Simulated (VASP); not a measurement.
# SnAu (P6_3/mmc) in VASP: core levels with PBEsol

Aim: the core levels of SnAu with PBEsol.

Program: VASP 6.6.1. These are calculated values, not measurements. Logs are shortened: lines on timing, memory, paths and dates and some standing lists are left out, and cuts for length are marked.

### Step 1. The structure

Symmetry: P6_3/mmc, No. 194, hexagonal system. The conventional cell has a = 4.314 Å, b = 4.314 Å, c = 5.512 Å, α = 90.00°, β = 90.00°, γ = 120.00°. Sn (site symmetry -6m2) is surrounded by 6 Au at 2.85 Å. Around Au (site symmetry -3m) lie 2 Au at 2.76 Å and 6 Sn at 2.85 Å.

### Step 2. Core levels, PBEsol

File INCAR:

```
PREC = Accurate ; ENCUT = 520
EDIFF = 1E-6 ; ISMEAR = 1
SIGMA = 0.1 ; LREAL = False
LASPH = True ; NELM = 80
ALGO = Normal ; ISIF = 2
LWAVE = False ; LCHARG = False
GGA = PS ; ICORELEVEL = 1
KPAR = 8
```

File KPOINTS:

```
regular mesh
0
Gamma
  4 4 3
```

File POSCAR:

```
SnAu
1.0
    8.6280000000      0.0000000000      0.0000000000
   -4.3140000000      7.4720671840      0.0000000000
    0.0000000000      0.0000000000     11.0240000000
Sn Au
16 16
Direct
    0.1666666666      0.3333333334      0.1250000000
    0.1666666666      0.3333333334      0.6250000000
    0.1666666666      0.8333333333      0.1250000000
    0.1666666666      0.8333333333      0.6250000000
    0.6666666666      0.3333333334      0.1250000000
    0.6666666666      0.3333333334      0.6250000000
    0.6666666666      0.8333333333      0.1250000000
    0.6666666666      0.8333333333      0.6250000000
    0.3333333334      0.1666666666      0.3750000000
    0.3333333334      0.1666666666      0.8750000000
    0.3333333334      0.6666666666      0.3750000000
    0.3333333334      0.6666666666      0.8750000000
    0.8333333333      0.1666666666      0.3750000000
    0.8333333333      0.1666666666      0.8750000000
    0.8333333333      0.6666666666      0.3750000000
    0.8333333333      0.6666666666      0.8750000000
    0.0000000000      0.0000000000      0.0000000000
    0.0000000000      0.0000000000      0.5000000000
    0.0000000000      0.5000000000      0.0000000000
    0.0000000000      0.5000000000      0.5000000000
    0.5000000000      0.0000000000      0.0000000000
    0.5000000000      0.0000000000      0.5000000000
    0.5000000000      0.5000000000      0.0000000000
    0.5000000000      0.5000000000      0.5000000000
    0.0000000000      0.0000000000      0.2500000000
    0.0000000000      0.0000000000      0.7500000000
    0.0000000000      0.5000000000      0.2500000000
    0.0000000000      0.5000000000      0.7500000000
    0.5000000000      0.0000000000      0.2500000000
    0.5000000000      0.0000000000      0.7500000000
    0.5000000000      0.5000000000      0.2500000000
    0.5000000000      0.5000000000      0.7500000000
```

Potentials or basis: VASP PAW PBE potentials, release 64 (Sn_d, Au).

The run is started by

```console
$ cat potpaw_PBE.64/Sn_d/POTCAR potpaw_PBE.64/Au/POTCAR > POTCAR
$ mpirun -np 8 vasp_std > vasp.out
```

OUTCAR:

```text
PREC = Accurate
   ENCUT = 520
   EDIFF = 1E-6
   ISMEAR = 1
   LREAL = False
   LASPH = True
   NELM = 80
   ISIF = 2
   GGA = PS

 ion  position               nearest neighbor table
   1  0.167  0.333  0.125-  19 2.85  27 2.85  23 2.85  31 2.85  17 2.85  25 2.85  11 3.71  12 3.71
                            13 3.71  14 3.71   9 3.71  10 3.71
   2  0.167  0.333  0.625-  20 2.85  28 2.85  24 2.85  32 2.85  18 2.85  26 2.85  11 3.71  12 3.71
                            13 3.71  14 3.71   9 3.71  10 3.71
   3  0.167  0.833  0.125-  17 2.85  25 2.85  19 2.85  27 2.85  21 2.85  29 2.85  15 3.71  16 3.71
                             9 3.71  10 3.71  11 3.71  12 3.71
   4  0.167  0.833  0.625-  18 2.85  26 2.85  20 2.85  28 2.85  22 2.85  30 2.85  15 3.71  16 3.71
                             9 3.71  10 3.71  11 3.71  12 3.71
   5  0.667  0.333  0.125-  23 2.85  31 2.85  27 2.85  19 2.85  29 2.85  21 2.85   9 3.71  10 3.71
                            15 3.71  16 3.71  13 3.71  14 3.71
   6  0.667  0.333  0.625-  24 2.85  32 2.85  28 2.85  20 2.85  30 2.85  22 2.85   9 3.71  10 3.71
                            15 3.71  16 3.71  13 3.71  14 3.71
   7  0.667  0.833  0.125-  21 2.85  29 2.85  23 2.85  31 2.85  17 2.85  25 2.85  11 3.71  12 3.71
                            13 3.71  14 3.71  15 3.71  16 3.71
   8  0.667  0.833  0.625-  22 2.85  30 2.85  24 2.85  32 2.85  18 2.85  26 2.85  11 3.71  12 3.71
                            13 3.71  14 3.71  15 3.71  16 3.71
   9  0.333  0.167  0.375-  22 2.85  29 2.85  25 2.85  18 2.85  24 2.85  31 2.85   5 3.71   6 3.71
[... 53 lines left out ...]
 A1 = (   8.6280000000,   0.0000000000,   0.0000000000)
 A2 = (  -4.3140000000,   7.4720671840,   0.0000000000)
 A3 = (   0.0000000000,   0.0000000000,  11.0240000000)

Analysis of symmetry for initial positions (statically):
=====================================================================
 Subroutine PRICEL returns following result:

  LATTYP: Found a hexagonal cell.
 ALAT       =     4.3140000009
 C/A-ratio  =     1.2777005097

  Lattice vectors:

 A1 = (   4.3140000009,   0.0000000000,   0.0000000000)
 A2 = (  -2.1570000000,   3.7360335920,   0.0000000000)
 A3 = (   0.0000000000,   0.0000000000,   5.5120000000)

   8 primitive cells build up your supercell.

 Routine SETGRP: Setting up the symmetry group for a
 hexagonal supercell.

 Subroutine GETGRP returns: Found 24 space group operations
 (whereof 12 operations were pure point group operations)
[... 165 lines left out ...]
 the core state eigenenergies are
   1-  1s -28994.4676  2s  -4365.9453  2p  -3917.5684  3s   -832.1419  3p   -685.6897
       3d   -460.4063  4s   -120.9942  4p    -76.7649
   2-  1s -28994.4676  2s  -4365.9453  2p  -3917.5684  3s   -832.1419  3p   -685.6897
       3d   -460.4063  4s   -120.9942  4p    -76.7649
   3-  1s -28994.4676  2s  -4365.9453  2p  -3917.5684  3s   -832.1419  3p   -685.6897
       3d   -460.4063  4s   -120.9942  4p    -76.7649
   4-  1s -28994.4676  2s  -4365.9453  2p  -3917.5684  3s   -832.1419  3p   -685.6897
       3d   -460.4063  4s   -120.9942  4p    -76.7649
   5-  1s -28994.4676  2s  -4365.9453  2p  -3917.5684  3s   -832.1419  3p   -685.6897
       3d   -460.4063  4s   -120.9942  4p    -76.7649
   6-  1s -28994.4676  2s  -4365.9453  2p  -3917.5684  3s   -832.1419  3p   -685.6897
       3d   -460.4063  4s   -120.9942  4p    -76.7649
   7-  1s -28994.4676  2s  -4365.9453  2p  -3917.5684  3s   -832.1419  3p   -685.6897
       3d   -460.4063  4s   -120.9942  4p    -76.7649
   8-  1s -28994.4676  2s  -4365.9453  2p  -3917.5684  3s   -832.1419  3p   -685.6897
       3d   -460.4063  4s   -120.9942  4p    -76.7649
   9-  1s -28994.4676  2s  -4365.9453  2p  -3917.5684  3s   -832.1419  3p   -685.6897
[... 49 lines left out ...]
       3d  -2193.8930  4s   -719.7190  4p   -535.9467  4d   -315.6222  4f    -71.0227
       5s    -97.9567  5p    -49.2482
  29-  1s -80738.5868  2s -14234.8956  2p -12301.1064  3s  -3352.2215  3p  -2791.5935
       3d  -2193.8930  4s   -719.7190  4p   -535.9467  4d   -315.6222  4f    -71.0227
       5s    -97.9567  5p    -49.2482
  30-  1s -80738.5868  2s -14234.8956  2p -12301.1064  3s  -3352.2215  3p  -2791.5935
       3d  -2193.8930  4s   -719.7190  4p   -535.9467  4d   -315.6222  4f    -71.0227
       5s    -97.9567  5p    -49.2482
  31-  1s -80738.5868  2s -14234.8956  2p -12301.1064  3s  -3352.2215  3p  -2791.5935
       3d  -2193.8930  4s   -719.7190  4p   -535.9467  4d   -315.6222  4f    -71.0227
       5s    -97.9567  5p    -49.2482
  32-  1s -80738.5868  2s -14234.8956  2p -12301.1064  3s  -3352.2215  3p  -2791.5935
       3d  -2193.8930  4s   -719.7190  4p   -535.9467  4d   -315.6222  4f    -71.0227
       5s    -97.9567  5p    -49.2482

 E-fermi :   8.6107     XC(G=0): -11.2885

 val. band max:        8.4905200392   @ k =   0.2500   0.0000   0.0000
 cond. band min:       8.6281311880   @ k =   0.2500   0.0000   0.0000
 fundamental gap:      0.1376111488
 Fermi energy:         8.6106582242

 k-point     1 :       0.0000    0.0000    0.0000
  band No.  band energies     occupation
      1     -12.9535      2.00000
      2     -12.9535      2.00000
      3     -12.9515      2.00000
      4     -12.9515      2.00000
      5     -12.9515      2.00000
      6     -12.9506      2.00000
[... 1709 lines left out ...]
    211      10.1947     -0.00000
    212      10.2691     -0.00000
 [bands above 212 left out]

------------------------ aborting loop because EDIFF is reached ----------------------------------------

  FORCE on cell =-STRESS in cart. coord.  units (eV):
  Direction    XX          YY          ZZ          XY          YZ          ZX
  --------------------------------------------------------------------------------------
  -------------------------------------------------------------------------------------
  Total        5.7239351      5.7239351      7.0582158      0.0000000      0.0000000      0.0000000
  in kB       12.9037273     12.9037273     15.9116568      0.0000000      0.0000000      0.0000000
  external PRESSURE =      13.9063705 kB  Pullay stress =       0.0000000 kB

 VOLUME and BASIS-vectors are now :
 -----------------------------------------------------------------------------
  energy-cutoff  :      520.00
  volume of cell :      710.71
      direct lattice vectors                 reciprocal lattice vectors
     8.628000000  0.000000000  0.000000000     0.115901715  0.066915887  0.000000000
    -4.314000000  7.472067184  0.000000000     0.000000000  0.133831773  0.000000000
     0.000000000  0.000000000 11.024000000     0.000000000  0.000000000  0.090711176

 POSITION                                       TOTAL-FORCE (eV/Angst)
 -----------------------------------------------------------------------------------
     -0.00000      2.49069      1.37800        -0.000000      0.000000      0.000000
     -0.00000      2.49069      6.89000        -0.000000      0.000000      0.000000
     -2.15700      6.22672      1.37800        -0.000000      0.000000      0.000000
     -2.15700      6.22672      6.89000        -0.000000      0.000000      0.000000
      4.31400      2.49069      1.37800        -0.000000      0.000000      0.000000
      4.31400      2.49069      6.89000        -0.000000      0.000000      0.000000
[... 24 lines left out ...]
      2.15700      3.73603      2.75600         0.000000     -0.000000      0.000000
      2.15700      3.73603      8.26800         0.000000     -0.000000     -0.000000
 -----------------------------------------------------------------------------------
    total drift:                                0.000001      0.000001     -0.000000

  FREE ENERGIE OF THE ION-ELECTRON SYSTEM (eV)
  ---------------------------------------------------
  free  energy   TOTEN  =      -137.3051082344 eV

  energy  without entropy=     -137.3010007831  energy(sigma->0) =     -137.30373908
```

stdout:

```text
POSCAR found type information on POSCAR SnAu
 POSCAR found :  2 types and      32 ions
 scaLAPACK will be used
 -----------------------------------------------------------------------------
|                                                                             |
|           W    W    AA    RRRRR   N    N  II  N    N   GGGG   !!!           |
[... 32 lines left out ...]
|                                                                             |
 -----------------------------------------------------------------------------

 LDA part: xc-table for (Slater+PW92), standard interpolation
 POSCAR, INCAR and KPOINTS ok, starting setup
 FFT: planning ... GRIDC
 FFT: planning ... GRID_SOFT
 FFT: planning ... GRID
 WAVECAR not read
 entering main loop
```

Wall time 7.1 min (8 MPI ranks of Intel Xeon Platinum 8488C (Sapphire Rapids), shared host); peak memory 1.3 GiB.

Results:

```
Free energy            : -137.3051 eV
Pressure               : 1.4 GPa
Band gap on the k mesh : none (metal or under the smearing width)
```

Core levels (eV, on the scale of the bands):
| atom | levels |
| --- | --- |
| 1 Sn | 1s -28994.5, 2s -4365.9, 2p -3917.6, 3s -832.1, 3p -685.7, 3d -460.4, 4s -121.0, 4p -76.8 |
| 2 Sn | 1s -28994.5, 2s -4365.9, 2p -3917.6, 3s -832.1, 3p -685.7, 3d -460.4, 4s -121.0, 4p -76.8 |
| 3 Sn | 1s -28994.5, 2s -4365.9, 2p -3917.6, 3s -832.1, 3p -685.7, 3d -460.4, 4s -121.0, 4p -76.8 |
| 4 Sn | 1s -28994.5, 2s -4365.9, 2p -3917.6, 3s -832.1, 3p -685.7, 3d -460.4, 4s -121.0, 4p -76.8 |
| 5 Sn | 1s -28994.5, 2s -4365.9, 2p -3917.6, 3s -832.1, 3p -685.7, 3d -460.4, 4s -121.0, 4p -76.8 |
| 6 Sn | 1s -28994.5, 2s -4365.9, 2p -3917.6, 3s -832.1, 3p -685.7, 3d -460.4, 4s -121.0, 4p -76.8 |

Caveat: the PAW data sets were made with another functional, which shifts forces and pressure a little. Spin-orbit coupling is left out, which matters for the levels of Au.
